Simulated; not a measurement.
A plane-wave DFT run (scalar-relativistic PAW potentials unless the input names others): input and command.

```yaml
crystal:
  lattice:
    - [2.23771525, -1.84457074, 0.0]
    - [2.23771525, 1.84457074, 0.0]
    - [0.0, 0.0, 3.73889353]
  atoms:
    - { symbol: H, position: [0.9489717276, 0.0510282724, 0.1874610846] }
    - { symbol: H, position: [0.0510282724, 0.9489717276, 0.6874610846] }
    - { symbol: Br, position: [0.7523012092, 0.2476987908, -0.0084610846] }
    - { symbol: Br, position: [0.2476987908, 0.7523012092, 0.4915389154] }
basis:
  ecutwfc: 420
kpoints:
  mp_grid: { grid: [6, 6, 4] }
hamiltonian:
  xc: pbe
  dispersion: d3bj
scf:
  occupations: { method: gaussian, width: 0.02 }
  max_iter: 80
output:
  forces: true
  eigenvalues: true
  stress: true
```

```bash
dft run input.yaml --threads 2 --pin off --max-ram 5120MiB --backend cpu --events-out ev --progress --plain --runs-dir out
```

Abridged log:
```
Pseudopotentials: kind: paw
Pseudopotential: H, paw, valence charge 1, recommended cutoff 420 eV (normal)
Pseudopotential: Br, paw, valence charge 7, recommended cutoff 420 eV (normal)
Functional definition: PBE
Crystal: 4 atoms, lattice volume = 30.865 Å³
Basis set: ecut = 420 eV, 593 PW (Γ), exchange–correlation on 40×40×50 points (8 copies of the dense FFT grid, shifted against one another)
Bands: 12, of which v1, the nominal top of the filled ones, is band 8 counted from 1 (7 counted from 0)
Symmetry: 4 space group operations
Space group: Cmc21 (ITA 36), of the structure as read, at distance tolerance 3.1e-5 Å
k-points: 39 of 144 (time reversal used)
Initial density: superposition of atomic densities (neutral atoms: chi_scale 0, normalization atom), corrected by the library's trained network
Initial wavefunctions: pseudopotential atomic-orbital guess
Functional: x = pbe(κ = 0.804, μ = 0.21951497), c = pbe(β = 0.06672455)
SCF iter   1: F=—  HF=-5581.804930 eV  |F-HF|=—  |Δ(HF+E_count)|=         —  Δρ=2.23e-2  dr2=1.06e-1  ethr=1.77e-3  ⟨swp⟩=8.3  Hψ=3795  notcnv=0
SCF iter   2: F=—  HF=-5581.778389 eV  |F-HF|=—  |Δ(HF+E_count)|=   2.65e-2  Δρ=8.49e-3  dr2=1.24e-2  ethr=6.60e-4  ⟨swp⟩=2.5  Hψ=1066  notcnv=0
SCF iter   3: F=—  HF=-5581.779049 eV  |F-HF|=—  |Δ(HF+E_count)|=   6.60e-4  Δρ=1.05e-3  dr2=1.09e-4  ethr=7.77e-5  ⟨swp⟩=2.5  Hψ=970  notcnv=0
SCF iter   4: F=—  HF=-5581.779170 eV  |F-HF|=—  |Δ(HF+E_count)|=   1.21e-4  Δρ=1.82e-4  dr2=8.67e-6  ethr=6.80e-7  ⟨swp⟩=3.1  Hψ=957  notcnv=0
SCF iter   5: F=—  HF=-5581.779151 eV  |F-HF|=—  |Δ(HF+E_count)|=   1.83e-5  Δρ=2.12e-5  dr2=1.23e-7  ethr=5.42e-8  ⟨swp⟩=2.5  Hψ=859  notcnv=0
SCF iter   6: F=-5581.779151 eV  HF=-5581.779151 eV  |F-HF|=8.49e-9  |Δ(HF+E_count)|=   5.10e-8  Δρ=7.08e-6  dr2=1.36e-8  ethr=6.25e-10  ⟨swp⟩=8.0  Hψ=2856  notcnv=0
SCF 1 converged in 6 iterations: F = -5581.779151 eV  dr2 = 1.36e-8
SCF converged after 6 iterations
Free energy (F): -5581.779151 eV
Harris-Foulkes:  -5581.779151 eV  (|F-HF|=8.49e-9)
Internal energy: -5581.779151 eV  (E = F + TS)
E sigma→0 (E₀):  -5581.779151 eV
Fermi energy:    15.919991 eV
  E_disp       = -1.346643  (pairwise vdW)
--- Forces (eV/Å), atoms counted from 1 ---
  atom   1  H      0.00000000   -17.77819319    17.78855394
  atom   2  H      0.00000000    17.77819319    17.78855394
  atom   3  Br     0.00000000    24.97055460   -17.78855576
  atom   4  Br     0.00000000   -24.97055460   -17.78855576
--- Stress (GPa, compression-positive) ---
       77.060342       0.000000       0.000000
        0.000000     308.729049       0.000000
        0.000000       0.000000     315.813626
  P = ⅓ Tr σ = 233.8677 GPa (2338.677 kbar)
```

The run was meant for a cell not far from equilibrium. Find the fault.

The fault is a lattice far too small (lattice vectors times 0.700). Setting it back cures it. The run converged all the same, with an energy at zero smearing 4.4 eV/atom above the reference's, pressure 233.87 GPa, largest force 30.659 eV/Å, gap on the mesh 1.11 eV, so convergence alone doesn't show that an input is right. A reference run of the cell with lattice vectors 3.1967 -2.6351 0.0000; 3.1967 2.6351 0.0000; 0.0000 0.0000 5.3413 Å and the atoms in their places converged, and the end of its own relaxation has pressure 0.00 GPa, largest force 0.002 eV/Å, gap on the mesh 4.72 eV.

It took 0.97 s on 2 threads of Arm Neoverse V1, on a shared host, peak memory 0.27 GiB.